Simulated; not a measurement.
These are results of DFT PBE, scalar-relativistic, plane waves, PAW, not measurements. All cells share a 420 eV cutoff and Γ-centred k meshes spaced about 0.3 Å⁻¹ or finer (0.25 for metals, 2π included). No spin polarisation. Cell and atoms relax within the symmetry of the start, first on a coarse mesh.

One candidate of a structure search for InAs was built on the sites of a database cell of SnP (I4mm), with a guessed size:

```
In As
1.0
    -1.93715    1.93715    3.06160
     1.93715   -1.93715    3.06160
     1.93715    1.93715   -3.06160
In As
1 1
Cartesian
  0.0000 0.0000 0.0037
  0.0000 0.0000 3.4987
```

Task: What does it relax into?

Result: It goes from I4mm at 23.0 Å³/atom to I4mm at 25.6 Å³/atom. Conventional cell: a = 3.874 Å, c = 6.837 Å. In has 5 As at 2.71–2.83 Å; As has 5 In at 2.71–2.83 Å.

```cif
data_structure
_symmetry_space_group_name_H-M 'I4mm'
_symmetry_Int_Tables_number 107
_cell_length_a 3.8736
_cell_length_b 3.8736
_cell_length_c 6.8370
_cell_angle_alpha 90.000
_cell_angle_beta 90.000
_cell_angle_gamma 90.000
_cell_volume 102.59
loop_
_atom_site_label
_atom_site_type_symbol
_atom_site_symmetry_multiplicity
_atom_site_Wyckoff_symbol
_atom_site_fract_x
_atom_site_fract_y
_atom_site_fract_z
_atom_site_occupancy
In1 In 2 a 0.50000 0.50000 0.48382 1
As1 As 2 a 0.50000 0.50000 0.08818 1
```

Task: How far does this end lie above the lowest InAs cell of the search, and what is that cell?

Result: It lies 191 meV/atom above the lowest cell, into which a cell as deposited in COD also relaxes. That cell is of the zinc blende type. Space group F-43m (No. 216), cubic, a = 6.186 Å. In is surrounded by 4 As at 2.68 Å; around As lie 4 In at 2.68 Å. Counting As atoms around In (those within 1.25 times the shortest such distance or 1.15 times the sum of covalent radii), the guess's end has In 5 and the lowest cell has In 4. The lowest cell has 29.6 Å³/atom and no gap on its mesh; the guess's end has none either.

The zero gap of F-43m may come from the functional, which often closes small gaps. The guess's end is held by its symmetry and can be a saddle point. Forms with larger cells weren't tried and may lie lower. Some candidate types were left out of the draw beforehand, so a known form may be missing.

Timing: 6 of the runs behind this (PBE cell relaxation; inputs of 2 atoms) took 12 s to 1.7 min of wall time each (median 25 s), on one thread of Arm Neoverse V2. Launch command: `dft run input.yaml --threads 1 --pin off --max-ram 2560MiB --backend cpu --events-out ev --progress --plain --runs-dir out`. The hosts were shared with other jobs. The program was a development build.
